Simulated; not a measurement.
**Na₂Nb₄O₁₁: which input changes reach the field gradients?**

Cell: a structure deposited in the COD, its atoms then relaxed with PBE in this cell.

```cif
data_Na2Nb4O11
_symmetry_space_group_name_H-M 'C2/c'
_symmetry_Int_Tables_number 15
_cell_length_a 10.8400
_cell_length_b 6.1620
_cell_length_c 12.7450
_cell_angle_alpha 90.000
_cell_angle_beta 106.370
_cell_angle_gamma 90.000
loop_
_atom_site_label
_atom_site_type_symbol
_atom_site_symmetry_multiplicity
_atom_site_Wyckoff_symbol
_atom_site_fract_x
_atom_site_fract_y
_atom_site_fract_z
Na Na 8 f 0.5840 0.7475 0.5003
Nb5 Nb 8 f 0.6808 0.0716 0.7498
Nb9 Nb 4 c 0.2500 0.2500 0.0000
Nb11 Nb 4 e 0.5000 0.6200 0.7500
O13 O 8 f 0.6574 0.0949 0.5915
O17 O 4 e 0.5000 0.9952 0.7500
O19 O 8 f 0.6557 0.7500 0.7161
O23 O 8 f 0.5812 0.6394 0.9088
O27 O 8 f 0.1209 0.8719 0.7488
O31 O 8 f 0.7334 0.0146 0.9081
```

One atom of each set is listed; the run and its k-mesh use a cell of 34 atoms with edges of 6.23, 6.23, 12.74 Å.

Reference run. Method: Kohn–Sham DFT, PBE, plane waves and PAW, scalar-relativistic, 420 eV cutoff, Γ-centred 4×4×2 k-points, Fermi–Dirac smearing 0.02 eV.

It gives V_zz (10²¹ V/m²) Nb5 13.31 (η 0.22), O27 2.65 (η 0.51), Na 0.31 (η 0.22), among others. Each of these runs changes the input as listed (caps on SCF iterations aside):

A. basis.ecutwfc: not typed → 14.7 Ry; scf.algorithm: not typed → direct_min
B. basis.ecutwfc: not typed → 14.7 Ry

(1) How does each run end, and how far do the gradients move?

Answers

(1) 

| run | Nb5 V_zz (η) | O27 V_zz (η) | Na V_zz (η) | largest change of a gradient tensor, all atoms | note |
| --- | --- | --- | --- | --- | --- |
| A | 11.65 (0.26) | 1.43 (0.58) | 0.29 (0.37) | 2.33 | converged; cutoff below the recommended one |
| B | 11.65 (0.26) | 1.43 (0.58) | 0.29 (0.37) | 2.33 | converged; cutoff below the recommended one |

Several of them move the gradients by like amounts, and they share one change: basis.ecutwfc: not typed → 14.7 Ry.

In run A the shift comes from basis.ecutwfc: the other keys steer the path to self-consistency or leave the density as it is.

On the reference run: Without spin–orbit coupling (the program notes it for Nb) the gradients can shift by some per cent, and by up to a factor of two, as the program warns. The database positions were far from equilibrium, so the relaxed structure may not be the compound's real one.

Timing: 3 timed runs behind this (inputs of 34 atoms) needed 81 s to 15 min of wall time each, on one thread of Arm Neoverse N1. Launch command: `dft run input.yaml --threads 1 --pin off --max-ram 3072MiB --backend cpu --events-out ev --progress --plain --runs-dir out`. The hosts were shared, and the program was a development build.
